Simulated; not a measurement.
# CrN (F-43m): optical spectrum with LDA+U

Aim: the optical spectrum of CrN with LDA+U.

All numbers are computed with an electronic-structure code; they aren't measurements. Logs are shortened: lines on timing, memory, paths and dates and some standing lists are left out, and cuts for length are marked.

**1. The crystal as given**

Symmetry: F-43m, No. 216, cubic system. Conventional cell: a = 4.400 Å, b = 4.400 Å, c = 4.400 Å, α = 90.00°, β = 90.00°, γ = 90.00°. Around Cr (site symmetry -43m) lie 4 N at 1.91 Å. Around N (site symmetry -43m) lie 4 Cr at 1.91 Å.

The cell comes from a database or a generator and needn't be the stable form of this composition.

**2. Optical spectrum, LDA+U, collinear spin, ferromagnetic start**

The input, input.yaml:

```yaml
crystal:
  lattice:
    - [0.0, 2.19985822, 2.19985822]
    - [2.19985822, 0.0, 2.19985822]
    - [2.19985822, 2.19985822, 0.0]
  atoms:
    - { symbol: Cr, position: [0.75, 0.75, 0.75], spin: 3.0 }
    - { symbol: "N", position: [0.0, 0.0, 0.0] }
hamiltonian:
  xc: lda
  pseudopotentials: { kind: paw }
  hubbard: { sites: [{ species: Cr, l: d, u_eff: 1.5 }] }
magnetization:
  spin_polarized: true
kpoints:
  mp_grid: { grid: [10, 10, 10] }
scf:
  occupations: { method: tetrahedron }
  n_extra_bands: 12
output:
  optics: { e_range: [0, 14], sigma: 0.2, nscf_kmesh: { grid: [13, 13, 13] } }
```

Potentials or basis: built-in PAW.

The run is started by

```console
$ dft run input.yaml --threads 2 --pin off --max-ram 5632MiB --backend cpu --events-out ev --progress --plain --runs-dir out
```

Standard output:

```text
Warning: RAYON_NUM_THREADS=2 ignored (pool sized by the plan → 2); use --threads N
Cr: projections on atomic orbitals take those of the free atom [Ne] 3s2 3p6 3d5 4s1, of charge +0.00 (hamiltonian.pseudopotentials.projection_atoms); the dataset's partial waves leave at most 7.0e-7 of an orbital's norm unspanned inside its sphere
N: projections on atomic orbitals take those of the free atom [He] 2s2 2p3, of charge +0.00 (hamiltonian.pseudopotentials.projection_atoms); the dataset's partial waves leave at most 9.3e-9 of an orbital's norm unspanned inside its sphere
scf.n_extra_bands = 12 over 10 filled bands (N_el = 19.0): the run solves 22 bands
Engine: dft, aarch64-unknown-linux-gnu
Pseudopotentials: kind: paw
Pseudopotential: Cr, paw, valence charge 14, recommended cutoff 420 eV (normal), Cr.paw
Pseudopotential: N, paw, valence charge 5, recommended cutoff 420 eV (normal), N.paw
Functional definition: SPW92
  exchange = slater_x
  correlation = pw_c
Crystal: 2 atoms, lattice volume = 21.292 Å³
Basis set: ecut = 420 eV, 411 PW (Γ)
Bands: 22, of which v1, the nominal top of the filled ones, is band 10 counted from 1 (9 counted from 0)
Symmetry: 24 space group operations
Space group: F-43m (ITA 216), of the structure as read, at distance tolerance 2.8e-5 Å
Magnetic group: BNS 216.74 (UNI 1576), of the structure as read, at distance tolerance 2.8e-5 Å
k-points: 47 of 1000 (time reversal used)
Non-local potential: Cr, projectors of the file, l = 0: 3, l = 1: 2, l = 2: 3, l = 3: 1
Non-local potential: N, projectors of the file, l = 0: 2, l = 1: 2, l = 2: 1
PAW form: soft (Blöchl's): semilocal exchange-correlation on the pseudo side does not see the compensation charge
PAW frozen core: Cr, regenerated for the run's functional, and the local potential with it (the file was generated under x = pbe(κ = 0.804, μ = 0.2195149727645171), c = pbe(β = 0.06672455060314922))
PAW frozen core: N, regenerated for the run's functional, and the local potential with it (the file was generated under x = pbe(κ = 0.804, μ = 0.2195149727645171), c = pbe(β = 0.06672455060314922))
PAW one-centre angular grid: Cr, 590 points (default); XC on 64 Gauss nodes
PAW one-centre angular grid: N, 110 points (default); XC on 64 Gauss nodes
Initial density: superposition of atomic densities (chi_scale 0.1, normalization cell, long waves kept (reshape's long-wave potential 0.00 eV rms))
Starting moments: Σ|m| = 3 μB on 1 of 2 sites
Initial wavefunctions: pseudopotential atomic-orbital guess
Functional: x = slater, c = lda
SCF iter   1: F=—  HF=-3697.295679 eV  |F-HF|=—  |Δ(HF+E_count)|=         —  Δρ=1.33e-1 (↑1.33e-1 ↓6.78e-2)  dr2=6.24e0  dr2_m=8.47e-1  M=2.418 μB ∫|m|=2.573 μB  β_m=0.30  ethr=3.10e-3  ⟨swp⟩=4.0  Hψ=8088  notcnv=0  defer=44
preconditioner: auto → none  [metal: no gap  n_scr=8 (ndim 8)  ℏωp=26.7 eV  f_vac=0.000  sad-step TF]
SCF iter   2: F=—  HF=-3696.447361 eV  |F-HF|=—  |Δ(HF+E_count)|=   8.48e-1  Δρ=5.54e-2 (↑5.54e-2 ↓3.99e-2)  dr2=6.97e-1  dr2_m=3.04e-1  M=2.360 μB ∫|m|=2.613 μB  β_m=0.30  ethr=3.10e-3  ⟨swp⟩=2.6  Hψ=3996  notcnv=0  defer=526
SCF iter   3: F=—  HF=-3696.410547 eV  |F-HF|=—  |Δ(HF+E_count)|=   3.68e-2  Δρ=3.21e-2 (↑2.97e-2 ↓3.21e-2)  dr2=5.87e-2  dr2_m=1.50e-1  M=2.304 μB ∫|m|=2.606 μB  β_m=0.30  ethr=3.10e-3  ⟨swp⟩=2.0  Hψ=2969  notcnv=0  defer=525
SCF iter   4: F=—  HF=-3696.436043 eV  |F-HF|=—  |Δ(HF+E_count)|=   2.55e-2  Δρ=2.76e-2 (↑2.76e-2 ↓1.97e-2)  dr2=2.12e-2  dr2_m=1.07e-1  M=2.266 μB ∫|m|=2.563 μB  β_m=0.30  ethr=3.09e-4  ⟨swp⟩=2.1  Hψ=2998  notcnv=0  defer=526
SCF iter   5: F=—  HF=-3696.463723 eV  |F-HF|=—  |Δ(HF+E_count)|=   2.77e-2  Δρ=1.87e-2 (↑1.52e-2 ↓1.87e-2)  dr2=1.19e-2  dr2_m=5.41e-2  M=2.243 μB ∫|m|=2.556 μB  β_m=0.30  ethr=1.12e-4  ⟨swp⟩=2.4  Hψ=2766  notcnv=0  defer=526
SCF iter   6: F=—  HF=-3696.479610 eV  |F-HF|=—  |Δ(HF+E_count)|=   1.59e-2  Δρ=1.38e-2 (↑1.38e-2 ↓1.32e-2)  dr2=8.82e-5  dr2_m=3.57e-2  M=2.226 μB ∫|m|=2.532 μB  β_m=0.30  ethr=6.29e-5  ⟨swp⟩=2.0  Hψ=2855  notcnv=0  defer=532
SCF iter   7: F=—  HF=-3696.490029 eV  |F-HF|=—  |Δ(HF+E_count)|=   1.04e-2  Δρ=1.11e-2 (↑9.58e-3 ↓1.11e-2)  dr2=7.18e-4  dr2_m=2.08e-2  M=2.213 μB ∫|m|=2.519 μB  β_m=0.30  ethr=4.64e-7  ⟨swp⟩=2.8  Hψ=3487  notcnv=0  defer=532
SCF iter   8: F=—  HF=-3696.495568 eV  |F-HF|=—  |Δ(HF+E_count)|=   5.54e-3  Δρ=8.65e-3 (↑8.65e-3 ↓8.26e-3)  dr2=2.59e-5  dr2_m=1.39e-2  M=2.200 μB ∫|m|=2.503 μB  β_m=0.30  ethr=4.64e-7  ⟨swp⟩=2.4  Hψ=3172  notcnv=0  defer=532
Mixer restart at iter 8: flushing history
spin-set hold released at iteration 8 (site moments contracting): the magnetisation degrees of freedom join the quasi-Newton model from the next iteration; the mixer history was flushed
SCF iter   9: F=—  HF=-3696.498813 eV  |F-HF|=—  |Δ(HF+E_count)|=   3.24e-3  Δρ=6.87e-3 (↑6.87e-3 ↓6.65e-3)  dr2=1.25e-5  dr2_m=8.91e-3  M=2.189 μB ∫|m|=2.491 μB  β_m=0.56  ethr=1.36e-7  ⟨swp⟩=2.4  Hψ=3206  notcnv=0  defer=532
SCF iter  10: F=—  HF=-3696.505126 eV  |F-HF|=—  |Δ(HF+E_count)|=   6.31e-3  Δρ=2.84e-3 (↑2.84e-3 ↓8.24e-4)  dr2=1.07e-3  dr2_m=5.95e-4  M=2.152 μB ∫|m|=2.440 μB  β_m=0.62  ethr=6.58e-8  ⟨swp⟩=3.6  Hψ=3941  notcnv=0  defer=532
SCF iter  11: F=—  HF=-3696.505325 eV  |F-HF|=—  |Δ(HF+E_count)|=   1.99e-4  Δρ=1.46e-3 (↑5.66e-4 ↓1.46e-3)  dr2=7.01e-4  dr2_m=7.76e-5  M=2.142 μB ∫|m|=2.430 μB  β_m=0.60  ethr=6.58e-8  ⟨swp⟩=3.5  Hψ=3890  notcnv=0  defer=532
SCF iter  12: F=—  HF=-3696.505292 eV  |F-HF|=—  |Δ(HF+E_count)|=   3.27e-5  Δρ=4.70e-4 (↑2.95e-4 ↓4.70e-4)  dr2=8.07e-6  dr2_m=2.81e-5  M=2.140 μB ∫|m|=2.423 μB  β_m=0.80  ethr=6.58e-8  ⟨swp⟩=3.0  Hψ=3526  notcnv=0  defer=532
SCF iter  13: F=—  HF=-3696.505324 eV  |F-HF|=—  |Δ(HF+E_count)|=   3.16e-5  Δρ=1.19e-4 (↑7.31e-5 ↓1.19e-4)  dr2=4.86e-7  dr2_m=1.78e-6  M=2.139 μB ∫|m|=2.418 μB  β_m=0.90  ethr=4.25e-8  ⟨swp⟩=2.1  Hψ=2685  notcnv=0  defer=532
SCF iter  14: F=—  HF=-3696.505327 eV  |F-HF|=—  |Δ(HF+E_count)|=   2.55e-6  Δρ=1.74e-5 (↑1.74e-5 ↓6.99e-6)  dr2=5.77e-8  dr2_m=1.69e-8  M=2.138 μB ∫|m|=2.417 μB  β_m=0.72  ethr=2.56e-9  ⟨swp⟩=2.6  Hψ=2919  notcnv=0  defer=532
SCF iter  15: F=—  HF=-3696.505327 eV  |F-HF|=—  |Δ(HF+E_count)|=   2.27e-7  Δρ=2.62e-6 (↑2.62e-6 ↓1.75e-6)  dr2=5.17e-10  dr2_m=7.77e-10  M=2.138 μB ∫|m|=2.417 μB  β_m=0.84  ethr=3.04e-10  ⟨swp⟩=2.8  Hψ=2975  notcnv=0  defer=532
SCF iter  16: F=—  HF=-3696.505327 eV  |F-HF|=—  |Δ(HF+E_count)|=   3.98e-8  Δρ=5.14e-7 (↑5.14e-7 ↓2.38e-7)  dr2=2.43e-11  dr2_m=2.40e-11  M=2.138 μB ∫|m|=2.417 μB  β_m=0.92  ethr=2.72e-12  ⟨swp⟩=2.3  Hψ=2914  notcnv=0  defer=532
SCF iter  17: F=-3696.505327 eV  HF=-3696.505327 eV  |F-HF|=1.36e-12  |Δ(HF+E_count)|=   1.11e-8  Δρ=3.74e-8 (↑3.74e-8 ↓1.51e-8)  dr2=9.46e-14  dr2_m=1.30e-13  M=2.138 μB ∫|m|=2.417 μB  ethr=1.00e-12  ⟨swp⟩=5.2  Hψ=6389  notcnv=0
SCF 1 converged in 17 iterations: F = -3696.505327 eV  dr2 = 9.46e-14
this state was not tested for a lower state beside it, because cold or Methfessel-Paxton smearing, or corrected tetrahedra, fill the levels in a way that the test cannot read (fill_not_monotonic; see scf.lower_state_search)
NSCF: frozen V_eff on 84 k-points
SCF converged after 17 iterations
Magnetization: 2.1384 μB (10.5692 up, 8.4308 down)
Absolute magnetization: 2.4168 μB (∫|ρ↑−ρ↓|, with the PAW one-centre terms)
Spin contamination: 0.0460 ħ² per cell (⟨S²⟩ above its minimum at these occupations)
Per-site moments (μB) at R_I (Å): [(1.791486596981564, 0.7858674050881566), (-0.1266986786512468, 0.7858674050881566)]
Free energy (F): -3696.505327 eV
Harris-Foulkes:  -3696.505327 eV  (|F-HF|=1.36e-12)
Internal energy: -3696.505327 eV  (E = F + TS)
E sigma→0 (E₀):  -3696.505327 eV
Fermi energy:    13.407751 eV
--- Per-component energies (eV) ---
  E_band       = -212.418917
  E_kinetic    = 471.267057
  E_local      = -1704.645185  (includes V_loc(G=0)·N_el)
  E_nonlocal   = 132.091834
  E_hartree    = 701.293665
  E_xc         = -196.760503
  E_vxc        = -252.095190  (∫ρ·V_xc dr)
  E_hubbard    = 1.346165  (on-site DFT+U / exact-exchange correction)
  E_vhub       = -0.902315  (the Hubbard potential's part of the band-sum identity)
  E_paw        = -1259.701518  (= ΣΔE_a)
  E_vpaw       = -260.722885  (= ΣTr[D̂ρ^β])
  E_aug_tail   = 0.000434  (compensation charges beyond the density's cutoff)
  E_ewald      = -1841.842444
  E_core_change = 0.445169  (= ΣΔE_core)
  E_smearing   = -0.000000  (= −TS)
  E_closure    = 0.000000  (closes the sum)
  Σ components = -3696.505327   (vs F -3696.505327, Δ=0.00e0)
--- Band table (eV; the first three rows and the last of 94) ---
  k-point 0 ↑: bands = ["-59.0771", "-30.7088", "-30.7088", "-30.7088", "-2.8992", "7.6341", "7.6341", "7.6341", "11.4127", "11.4127", "15.9912", "17.3742", "17.3742", "17.3742", "28.3113", "28.3113", "28.3113", "33.1004", "34.2480", "34.2480", "34.2480", "36.7311"]
  k-point 1 ↑: bands = ["-59.0753", "-30.7242", "-30.7110", "-30.7110", "-2.7755", "7.4701", "7.6956", "7.6956", "11.3858", "11.3858", "16.2548", "17.2099", "17.2789", "17.2789", "27.1662", "28.4802", "28.4802", "32.8766", "33.5280", "33.5280", "36.0287", "37.8981"]
  k-point 2 ↑: bands = ["-59.0709", "-30.7645", "-30.7169", "-30.7169", "-2.4460", "7.1380", "7.8392", "7.8392", "11.3734", "11.3734", "15.7523", "16.9832", "16.9832", "17.9251", "25.2260", "28.7038", "28.7039", "32.8631", "33.0364", "33.0365", "39.1745", "39.9496"]
  k-point 46 ↓: bands = ["-56.8472", "-28.7094", "-28.6601", "-28.6291", "-1.0910", "7.5412", "8.9135", "9.6694", "12.3213", "14.2190", "15.6469", "15.8315", "17.0538", "22.9577", "25.2456", "27.6100", "27.7868", "33.8997", "37.0643", "38.6223", "39.4859", "42.4639"]
Occupation matrices written to <dir>
```

Wall time 7.8 s (2 threads of Arm Neoverse V2, shared host); peak memory 0.3 GiB.

Results:

```
Free energy            : -3696.5053 eV
Band gap on the k mesh : none (metal or under the smearing width)
Net moment             : 2.14 μB per cell
Absolute moment        : 2.42 μB per cell
Site moments           : Cr +1.79; N -0.13 μB
```

Levels at points of the mesh, in eV from the Fermi level:
Spin up:
```csv
k point,band 8,band 9,band 10,band 11,band 12,band 13
"(0.00, 0.00, 0.00)",-5.77,-2.00,-2.00,2.58,3.97,3.97
"(0.00, 0.00, -0.50)",-5.36,-1.49,-1.49,-0.43,2.35,2.35
"(0.00, -0.50, -0.50)",-4.02,-2.38,-1.35,-0.06,0.43,0.43
```
Spin down:
```csv
k point,band 6,band 7,band 8,band 9,band 10,band 11
"(0.00, 0.00, 0.00)",-5.05,-5.05,-5.05,1.39,1.39,2.86
"(0.00, 0.00, -0.50)",-6.25,-4.51,-4.51,1.22,1.64,1.64
"(0.00, -0.50, -0.50)",-6.56,-3.71,-3.71,-0.97,2.17,2.17
```

Eigenvalues of the final occupation matrices:
```
  site  spin  trace               eigenvalues
site 1     1   3.53  0.57 0.57 0.57 0.91 0.91
site 1     2   1.26  0.13 0.13 0.34 0.34 0.34
```

Caveat: the magnetic or orbital state may not be the lowest; a cell with one magnetic atom can't hold antiferromagnetic order, which such compounds often take.
